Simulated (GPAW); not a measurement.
The system is Ge.

```
Ge
1.0
     1.39715   -2.60052    0.00000
     1.39715    2.60052    0.00000
     0.00000    0.00000    2.69823
Ge
1
Direct
  0.50000 0.50000 0.00000
```

This isn't the form of Ge at room conditions, which is diamond.

| Property | Result |
| --- | --- |
| Program | GPAW 26.7.0 |
| Task | relaxation of cell and atoms |
| Functional | PBEsol |
| Dispersion | D3 |
| Potentials or basis | PAW data sets generated in the run's folder for this functional |
| Cutoff | 600 eV |
| Basis | pw |
| k mesh | 11 × 11 × 10 |
| Occupations | fermi-dirac, width 0.05 eV |
| Spin | no spin polarisation |

At the start: pressure -5.1 GPa; volume 19.61 Å³/atom.

Problem. Where does the relaxation end?

Solution. Over 8 steps the energy falls by 30.4 meV/atom and the volume is 18.12 Å³/atom (-7.6 %); space group Cmmm (No. 65, to 0.05 Å).

Step by step:
```tsv
step	energy change (eV)	largest force (eV/Å)	pressure (GPa)	volume (Å³)
1	0.0000	0.0000	-5.08	19.61
2	-0.0150	0.0000	-3.50	19.09
3	-0.0280	0.0000	0.65	18.00
4	-0.0288	0.0000	0.33	18.07
5	-0.0301	0.0000	-0.13	18.15
6	-0.0303	0.0000	-0.04	18.13
7	-0.0304	0.0000	0.03	18.11
8	-0.0304	0.0000	0.02	18.12
```

Final structure:
```
Ge
1.0
     1.39047   -2.44531    0.00000
     1.39047    2.44531    0.00000
     0.00000    0.00000    2.66408
Ge
1
Direct
  0.50000 0.50000 0.00000
```

Caveat: the real-space grid changes only in steps as the cell moves; pairwise dispersion overbinds metals, which lowers pressure and volume.

Time and hardware: the PBEsol+D3 cell relaxation behind this took 2 min of wall time on one thread of Arm Neoverse V1. The host was shared with other jobs.
